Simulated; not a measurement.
LaScSi: levels along high-symmetry lines

```
CELL_PARAMETERS angstrom
-2.17658 2.17658 8.14266
2.17658 -2.17658 8.14266
2.17658 2.17658 -8.14266
ATOMIC_POSITIONS crystal
La 0.32311 0.32311 0.00000
La 0.67689 0.67689 0.00000
Sc 0.50000 0.00000 0.50000
Sc 0.00000 0.50000 0.50000
Si 0.11809 0.11809 0.00000
Si 0.88191 0.88191 0.00000
```

Atom numbers follow the list: La1, La2, Sc3, Sc4, Si5, Si6.

Conventional cell: a = 4.353 Å, b = 4.353 Å, c = 16.285 Å, α = 90.00°, β = 90.00°, γ = 90.00°. La (atom 1) is surrounded by 5 Si at 3.22 to 3.34 Å and 4 Sc at 3.61 Å. Around Sc (atom 3) lie 4 Si at 2.90 Å and 4 Sc at 3.08 Å. Si (atom 5) is surrounded by 4 Sc at 2.90 Å and 5 La at 3.22 to 3.34 Å.

The cell is the one relaxed in the Materials Project (mp-1024951), not relaxed further here; entries there can be hypothetical.

Spin–orbit coupling is left out, though it moves levels of the heavy atoms by tenths of an eV or more.

Level of theory: DFT, r2SCAN, all-electron LAPW, scalar-relativistic.

Settings: a Γ-centred 11×11×11 k mesh, Fermi–Dirac smearing of 0.05 eV, basis error target 1 meV/atom, no spin polarisation.

Points in fractions of the reciprocal vectors of this cell: Γ (0, 0, 0), X (0, 0, 0.5), P (0.25, 0.25, 0.25), N (0, 0.5, 0), M (0.5, 0.5, -0.5), S (0.268, 0.732, -0.268), S0 (-0.268, 0.268, 0.268). The path joins them by straight lines in the order Γ–X–P–N–Γ–M–S–S0–Γ; legs that retrace an earlier one aren't tabulated. Energies are in eV from the Fermi level.

Metal or insulator at this level of theory?

No gap opens: metallic or semimetallic.

Tabulate bands 49 to 55, counted from the lowest band of the run, along the path.


| k (1/Å) | point | band 49 | band 50 | band 51 | band 52 | band 53 | band 54 | band 55 |
| --- | --- | --- | --- | --- | --- | --- | --- | --- |
| 0.00 | Γ | -1.48 | -0.89 | -0.68 | -0.68 | -0.13 | -0.13 | 0.83 |
| 0.15 |  | -1.42 | -1.09 | -0.90 | -0.77 | -0.04 | 0.33 | 0.81 |
| 0.29 |  | -1.58 | -1.48 | -1.18 | -0.50 | 0.09 | 0.53 | 0.71 |
| 0.44 |  | -1.58 | -1.56 | -1.16 | -0.22 | 0.09 | 0.27 | 0.63 |
| 0.58 |  | -1.55 | -1.54 | -0.89 | -0.10 | 0.00 | 0.07 | 0.67 |
| 0.73 |  | -1.52 | -1.51 | -0.49 | -0.22 | -0.13 | 0.17 | 0.71 |
| 0.87 |  | -1.57 | -1.50 | -0.29 | -0.26 | 0.08 | 0.30 | 0.50 |
| 1.02 | X | -1.71 | -1.49 | -0.36 | -0.13 | 0.28 | 0.35 | 0.42 |
| 1.05 |  | -1.70 | -1.49 | -0.36 | -0.13 | 0.28 | 0.35 | 0.43 |
| 1.08 |  | -1.70 | -1.50 | -0.37 | -0.12 | 0.28 | 0.34 | 0.44 |
| 1.10 |  | -1.68 | -1.52 | -0.38 | -0.10 | 0.28 | 0.34 | 0.45 |
| 1.13 |  | -1.67 | -1.53 | -0.39 | -0.09 | 0.29 | 0.33 | 0.46 |
| 1.16 |  | -1.65 | -1.55 | -0.41 | -0.08 | 0.29 | 0.32 | 0.48 |
| 1.19 |  | -1.62 | -1.58 | -0.41 | -0.07 | 0.30 | 0.31 | 0.50 |
| 1.21 | P | -1.60 | -1.60 | -0.41 | -0.07 | 0.31 | 0.31 | 0.51 |
| 1.32 |  | -1.64 | -1.57 | -0.40 | -0.12 | 0.22 | 0.29 | 0.53 |
| 1.42 |  | -1.76 | -1.52 | -0.35 | -0.22 | 0.02 | 0.24 | 0.58 |
| 1.52 |  | -1.77 | -1.46 | -0.43 | -0.24 | -0.09 | 0.21 | 0.68 |
| 1.63 |  | -1.67 | -1.39 | -0.70 | -0.09 | -0.02 | 0.20 | 0.79 |
| 1.73 |  | -1.57 | -1.34 | -0.90 | 0.07 | 0.17 | 0.23 | 0.83 |
| 1.83 |  | -1.52 | -1.32 | -1.00 | 0.14 | 0.31 | 0.43 | 0.76 |
| 1.94 | N | -1.51 | -1.33 | -1.02 | 0.15 | 0.35 | 0.67 | 0.73 |
| 2.04 |  | -1.47 | -1.32 | -1.03 | 0.14 | 0.34 | 0.59 | 0.69 |
| 2.15 |  | -1.37 | -1.33 | -1.08 | 0.05 | 0.38 | 0.45 | 0.60 |
| 2.26 |  | -1.37 | -1.25 | -1.19 | -0.14 | 0.32 | 0.51 | 0.57 |
| 2.36 |  | -1.41 | -1.30 | -1.10 | -0.39 | 0.18 | 0.65 | 0.69 |
| 2.47 |  | -1.40 | -1.29 | -0.93 | -0.63 | 0.05 | 0.54 | 0.76 |
| 2.58 |  | -1.45 | -0.97 | -0.81 | -0.76 | -0.07 | 0.14 | 0.82 |
| 2.68 | Γ | -1.48 | -0.89 | -0.68 | -0.68 | -0.13 | -0.13 | 0.83 |
| 2.74 |  | -1.49 | -0.92 | -0.66 | -0.66 | -0.13 | -0.09 | 0.80 |
| 2.79 |  | -1.40 | -0.97 | -0.62 | -0.62 | -0.13 | 0.01 | 0.73 |
| 2.85 |  | -1.25 | -1.03 | -0.56 | -0.56 | -0.13 | 0.15 | 0.63 |
| 2.90 |  | -1.16 | -1.09 | -0.49 | -0.49 | -0.12 | 0.31 | 0.55 |
| 2.96 |  | -1.13 | -1.13 | -0.43 | -0.43 | -0.12 | 0.47 | 0.50 |
| 3.01 |  | -1.16 | -1.16 | -0.39 | -0.39 | -0.12 | 0.49 | 0.59 |
| 3.07 | M | -1.18 | -1.17 | -0.38 | -0.38 | -0.12 | 0.49 | 0.64 |
| 3.16 |  | -1.23 | -1.00 | -0.45 | -0.35 | -0.06 | 0.48 | 0.67 |
| 3.26 |  | -1.32 | -0.75 | -0.61 | -0.24 | 0.07 | 0.42 | 0.74 |
| 3.36 |  | -1.29 | -0.80 | -0.59 | -0.07 | 0.21 | 0.33 | 0.74 |
| 3.45 |  | -1.16 | -1.00 | -0.56 | -0.02 | 0.35 | 0.42 | 0.64 |
| 3.55 |  | -1.20 | -1.04 | -0.67 | -0.11 | 0.50 | 0.52 | 0.68 |
| 3.64 |  | -1.36 | -1.01 | -0.85 | -0.11 | 0.43 | 0.63 | 0.94 |
| 3.74 | S | -1.47 | -1.09 | -1.06 | -0.01 | 0.33 | 0.68 | 0.84 |
| 3.80 |  | -1.49 | -1.17 | -1.05 | 0.04 | 0.32 | 0.68 | 0.80 |
| 3.85 |  | -1.50 | -1.26 | -1.03 | 0.10 | 0.32 | 0.67 | 0.76 |
| 3.91 |  | -1.51 | -1.32 | -1.02 | 0.14 | 0.35 | 0.67 | 0.74 |
| 3.97 |  | -1.51 | -1.32 | -1.02 | 0.14 | 0.35 | 0.67 | 0.74 |
| 4.02 |  | -1.50 | -1.26 | -1.03 | 0.10 | 0.32 | 0.67 | 0.76 |
| 4.08 |  | -1.49 | -1.17 | -1.05 | 0.04 | 0.32 | 0.68 | 0.80 |
| 4.14 | S0 | -1.47 | -1.09 | -1.06 | -0.01 | 0.33 | 0.68 | 0.84 |
| 4.25 |  | -1.53 | -1.27 | -1.19 | 0.17 | 0.21 | 0.62 | 0.63 |
| 4.36 |  | -1.50 | -1.41 | -1.22 | 0.06 | 0.35 | 0.48 | 0.51 |
| 4.47 |  | -1.48 | -1.38 | -1.28 | -0.13 | 0.37 | 0.46 | 0.53 |
| 4.58 |  | -1.47 | -1.37 | -1.20 | -0.37 | 0.21 | 0.60 | 0.68 |
| 4.69 |  | -1.46 | -1.32 | -0.98 | -0.62 | 0.07 | 0.58 | 0.78 |
| 4.80 |  | -1.46 | -0.98 | -0.82 | -0.78 | -0.06 | 0.16 | 0.82 |
| 4.91 | Γ | -1.48 | -0.89 | -0.68 | -0.68 | -0.13 | -0.13 | 0.83 |

Cost: the run behind this (6 atoms in its input) took 63 s on 2 threads (processor not recorded). Launch command: `dft run input.yaml --threads 2 --pin off --max-ram 6144MiB --backend cpu --events-out ev --progress --plain --runs-dir out`. The program was a development build.
